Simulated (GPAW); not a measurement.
The system is Tl.

```xyz
1
Lattice="3.3221 0.0000 0.0000 -1.0595 3.2463 0.0000 -1.1619 -1.6318 2.7757" Properties=species:S:1:pos:R:3 pbc="T T T"
Tl    1.0297    1.6177    2.6758
```

The cell isn't the ideal one: cell strained at random at fixed volume.

```yaml
Program: GPAW 26.7.0
Task: relaxation of cell and atoms
Functional: PW91
Potentials_or_basis: PAW data sets generated in the run's folder for this functional
Cutoff: 600 eV
Basis: pw
k_mesh: 5 × 5 × 5
Occupations: fermi-dirac, width 0.001 eV
Spin: collinear spin, ferromagnetic start
Starting_moments: "[0.5] μB"
```

At the start: pressure 2.3 GPa; volume 29.93 Å³/atom.

Problem. How do energy, volume and symmetry change on relaxing?

Solution. Over 45 steps the energy falls by 121.2 meV/atom and the volume is 31.91 Å³/atom (+6.6 %); space group P-1 (No. 2, to 0.05 Å); moment 0.01 μB per cell.

Step by step:
| step | energy change (eV) | largest force (eV/Å) | pressure (GPa) | volume (Å³) |
| --- | --- | --- | --- | --- |
| 1 | 0.0000 | 0.0007 | 2.29 | 29.93 |
| 3 | -0.0398 | 0.0012 | -0.72 | 32.62 |
| 5 | -0.0604 | 0.0019 | -2.27 | 35.58 |
| 7 | -0.0765 | 0.0010 | -1.28 | 33.45 |
| 9 | -0.0938 | 0.0023 | -0.20 | 32.47 |
| 11 | -0.0961 | 0.0018 | 0.40 | 31.66 |
| 13 | -0.0999 | 0.0007 | 0.33 | 31.71 |
| 15 | -0.1044 | 0.0022 | -0.05 | 32.13 |
| 17 | -0.1094 | 0.0025 | -0.14 | 32.24 |
| 19 | -0.1125 | 0.0016 | 0.14 | 31.70 |
| 21 | -0.0716 | 0.0019 | -0.99 | 34.07 |
| 23 | -0.0748 | 0.0024 | 0.15 | 32.28 |
| 25 | -0.0881 | 0.0021 | -0.05 | 32.18 |
| 27 | -0.1096 | 0.0026 | 0.78 | 31.17 |
| 29 | -0.1184 | 0.0011 | -0.55 | 32.68 |
| 31 | -0.1201 | 0.0008 | -0.01 | 31.93 |
| 33 | -0.1207 | 0.0017 | -0.12 | 31.97 |
| 35 | -0.1210 | 0.0016 | -0.03 | 31.83 |
| 37 | -0.1211 | 0.0014 | -0.02 | 31.86 |
| 39 | -0.1211 | 0.0014 | -0.04 | 31.89 |
| 41 | -0.1211 | 0.0014 | -0.04 | 31.90 |
| 43 | -0.1211 | 0.0009 | -0.06 | 31.92 |
| 45 | -0.1212 | 0.0014 | -0.04 | 31.91 |

Final structure:
```
Tl
1.0
     3.07760   -0.14761   -0.46401
    -1.00904    3.55507    0.22652
    -1.33721   -1.68324    3.12138
Tl
1
Direct
  0.96442 0.98913 0.96766
```

Caveat: the k mesh is coarse (spacing up to 0.46 Å⁻¹), so the values aren't converged; the shifted k mesh lacks the crystal's symmetry, which can give false forces and shear stress; each step starts from the last one's moments, so a moment once lost doesn't come back; the real-space grid changes only in steps as the cell moves.

Cost: the PW91 cell relaxation behind this took 27 min of wall time on one thread of Arm Neoverse V1. The host was shared, so the time is rough.
